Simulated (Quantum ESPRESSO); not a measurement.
Write the native input for Quantum ESPRESSO 7.5 that does the following.

```yaml
Task: dielectric tensor
Functional: PBEsol
Potentials_or_basis: PseudoDojo 0.4 FR PBEsol standard
Cutoff: 1143 eV
Density_cutoff: 4572 eV
k_mesh: 4 × 4 × 4, shifted
Occupations: fermi-dirac, width 0.05 eV
Spin: spin-orbit coupling, no magnetisation
Mixing_beta: 0.5
Most_SCF_iterations: 120
SCF_threshold: 1e-09 Ry
```

Crystal: KNbO3.

```xyz
5
Lattice="3.9960 0.0000 0.0000 0.0000 3.9960 0.0000 0.0000 0.0000 4.0630" Properties=species:S:1:pos:R:3 pbc="T T T"
Nb    1.9980    1.9980    2.0315
K     0.0000    0.0000    0.0731
O     0.0000    1.9980    2.1940
O     1.9980    0.0000    2.1940
O     1.9980    1.9980    0.1788
```

Measurements of this composition are mostly on another form, of space group No. 38.

The input as run:

pw.in

```
&CONTROL
  calculation = 'scf'
  prefix = 'pwscf'
  outdir = './tmp'
  pseudo_dir = './pseudo'
  tprnfor = .true.
  tstress = .true.
  disk_io = 'low'
/
&SYSTEM
  ibrav = 0
  nat = 5
  ntyp = 3
  ecutwfc = 84
  nbnd = 56
  occupations = 'smearing'
  smearing = 'fd'
  degauss = 0.00367493
  noncolin = .true.
  lspinorb = .true.
/
&ELECTRONS
  conv_thr = 1d-09
  electron_maxstep = 120
  mixing_beta = 0.5
/
ATOMIC_SPECIES
Nb    92.9064 Nb.upf
K     39.0983 K.upf
O     15.9990 O.upf
CELL_PARAMETERS angstrom
   3.9960000000    0.0000000000    0.0000000000
   0.0000000000    3.9960000000    0.0000000000
   0.0000000000    0.0000000000    4.0630000000
ATOMIC_POSITIONS crystal
Nb     0.5000000000    0.5000000000    0.5000000000
K      0.0000000000    0.0000000000    0.0180000000
O      0.0000000000    0.5000000000    0.5400000000
O      0.5000000000    0.0000000000    0.5400000000
O      0.5000000000    0.5000000000    0.0440000000
K_POINTS automatic
4 4 4 1 1 1
```

scf2.in

```
&CONTROL
  calculation = 'scf'
  prefix = 'pwscf'
  outdir = './tmp'
  pseudo_dir = './pseudo'
  tprnfor = .true.
  tstress = .true.
  disk_io = 'low'
/
&SYSTEM
  ibrav = 0
  nat = 5
  ntyp = 3
  ecutwfc = 84
  nbnd = 56
  occupations = 'fixed'
  noncolin = .true.
  lspinorb = .true.
/
&ELECTRONS
  conv_thr = 1d-13
  electron_maxstep = 120
  mixing_beta = 0.5
  startingpot = 'file'
  startingwfc = 'file'
/
ATOMIC_SPECIES
Nb    92.9064 Nb.upf
K     39.0983 K.upf
O     15.9990 O.upf
CELL_PARAMETERS angstrom
   3.9960000000    0.0000000000    0.0000000000
   0.0000000000    3.9960000000    0.0000000000
   0.0000000000    0.0000000000    4.0630000000
ATOMIC_POSITIONS crystal
Nb     0.5000000000    0.5000000000    0.5000000000
K      0.0000000000    0.0000000000    0.0180000000
O      0.0000000000    0.5000000000    0.5400000000
O      0.5000000000    0.0000000000    0.5400000000
O      0.5000000000    0.5000000000    0.0440000000
K_POINTS automatic
4 4 4 1 1 1
```

ph.in

```
dielectric of KNbO3
&INPUTPH
  prefix = 'pwscf'
  outdir = './tmp'
  tr2_ph = 1d-16
  fildyn = 'dyn'
  niter_ph = 60
  alpha_mix(1) = 0.7
  epsil = .true.
  trans = .false.
  zeu = .true.
/
0.0000000000 0.0000000000 0.0000000000
```

Potentials or basis: PseudoDojo 0.4 FR PBEsol standard.

Command:

```sh
$ OMP_NUM_THREADS=1 pw.x -in pw.in > pw.out
$ OMP_NUM_THREADS=1 pw.x -in scf2.in > scf2.out
$ OMP_NUM_THREADS=1 ph.x -in ph.in > ph.out
```

Results of the run:

| Item | Value |
| --- | --- |
| Pressure | -2.2 GPa |
| Largest force | 0.262 eV/Å |
| Electronic dielectric tensor (diagonal) | 6.20, 6.20, 4.79 |
| Born charges (mean of the diagonal) | Nb +8.37; K +1.16; O -3.34, -2.75 e |

Caveat: the Born charges break their sum rule by 0.09 e, a sign of too thin a mesh.

Wall time 19 min on 1 thread of Arm Neoverse V1, with other jobs on the host, peak memory 0.23 GiB.
